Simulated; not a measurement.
## CsICl2 (R-3m): the band gap by level of theory

All numbers come from a PAW code. The values are computed, non-magnetic, and not measurements.

CsICl2 (R-3m) from a database structure, relaxed with r2SCAN. It is trigonal, R-3m (No. 166); conventional cell a = 6.352 Å, c = 12.458 Å, 36.28 Å³ an atom. Cs is surrounded by 8 Cl at 3.67–3.70 Å; I is surrounded by 2 Cl at 2.56 Å; Cl is surrounded by 1 I at 2.56 Å and 4 Cs at 3.67–3.70 Å.

Relaxed lattice by functional, symmetry kept:
```tsv
functional	k mesh	a (Å)	c (Å)	volume (Å³/atom)
PBE	6×6×6	6.533	12.700	39.11
r2SCAN	4×4×4	6.352	12.458	36.28
PBEsol	4×4×4	6.222	12.313	34.40
LDA	4×4×4	6.013	12.010	31.34
```

Band edges at fixed r2SCAN geometry:
```
                                    level  k mesh  gap (eV)      kind                  edges  least direct gap (eV)       rough cost
                                      LDA   6×6×6      2.05  indirect         F → Γ–T (0.43)                   2.38   4 core-seconds
                                      PBE   6×6×6      2.21  indirect         F → Γ–T (0.40)                   2.49   9 core-seconds
                                  PBE+SOC   6×6×6      2.11  indirect         T → Γ–T (0.43)                   2.28  40 core-seconds
                                   r2SCAN   6×6×6      2.54  indirect         F → Γ–T (0.43)                   2.80  13 core-seconds
                                    HSE06   4×4×4      3.34  indirect         F → Γ–T (0.43)                   3.65   4 core-minutes
                                 DDH-PBE0   4×4×4      4.46  indirect         F → Γ–T (0.43)                   4.78   5 core-minutes
                                     PBE0   4×4×4      4.08  indirect         F → Γ–T (0.43)                   4.39   4 core-minutes
G0W0@PBE (433 empty bands, 120 eV, 4×4×4)   4×4×4      4.60         –  F → Γ–T (0.50) (mesh)                      –   7 core-minutes
```
PBE: smearing of 0.02 eV; the others have fixed occupations.
Wave cutoffs: 420 eV, 500 eV (r2SCAN).
Points off the special ones are mesh points or PBE's searched band edges, reused at the other levels.
The G0W0 gap is PBE's gap over the path plus the quasiparticle shift read on the mesh. The G0W0 figures hold for the stated bands, cutoff and mesh and aren't extrapolated.
Costs come from shared machines and give only the order; PBE's includes the band path. The runs had 2 threads of Intel(R) Xeon(R) 6975P-C (Granite Rapids), on a shared host.

With HSE06 the valence top lies at F and the conduction bottom at Γ–T (0.43 of the way from Γ), 3.34 eV higher; the smallest vertical gap, at k = (1/4, -1/2, -1/2), is 3.65 eV. Spin-orbit coupling changes the PBE gap by -0.11 eV, to 2.11 eV.

Taking G0W0@PBE (433 empty bands, 120 eV, 4×4×4), 4.60 eV, as the yardstick (a computed one, not at the basis limit), DDH-PBE0 comes nearest, -0.14 eV off, at about 24 times r2SCAN's cost; G0W0 itself took about 30 times r2SCAN's cost. The others: PBE0 -0.52, HSE06 -1.26, r2SCAN -2.06, PBE -2.39, LDA -2.55 eV. The yardstick's own error is a tenth of an eV or more. r2SCAN covers 29 % of the step from PBE to HSE06, while HSE06 needs about 17 times r2SCAN's cost (on a coarser mesh). Spin-orbit coupling moves the least or the direct gap by up to 0.21 eV, so it has to be included where a tenth of an eV counts. Among these functionals the gap stays indirect.

r2SCAN (ground state on 4×4×4): The clamped-ion dielectric constant comes out as 2.64 along x and y, 4.32 along z. Born charges, averaged over directions: Cs +1.41, I +1.16, Cl -1.28 e. PBE (ground state on 4×4×4): The electronic dielectric tensor ε∞ is 2.75 along x and y, 4.50 along z. Born charges, averaged over directions: Cs +1.44, I +1.08, Cl -1.26 e.

On the PBEsol cell (a = 6.222 Å, c = 12.313 Å), with PBEsol: All optical modes at Γ are real, from 41 to 263 cm⁻¹ without the longitudinal term; this says nothing of other wave vectors. With the long-range field the highest mode reaches 293 cm⁻¹. The electronic dielectric tensor ε∞ is 2.93 along x and y, 4.77 along z. With the ions relaxed, ε⁰ is 6.5 along x and y, 14.0 along z. Born charges, averaged over directions: Cs +1.46, I +1.10, Cl -1.28 e.

Only the levels marked +SOC include spin-orbit coupling.

Coordinates of k points refer to the reciprocal vectors of the primitive cell of the runs.

The meshes of the hybrids are coarse, so their gaps aren't converged to the digits shown.
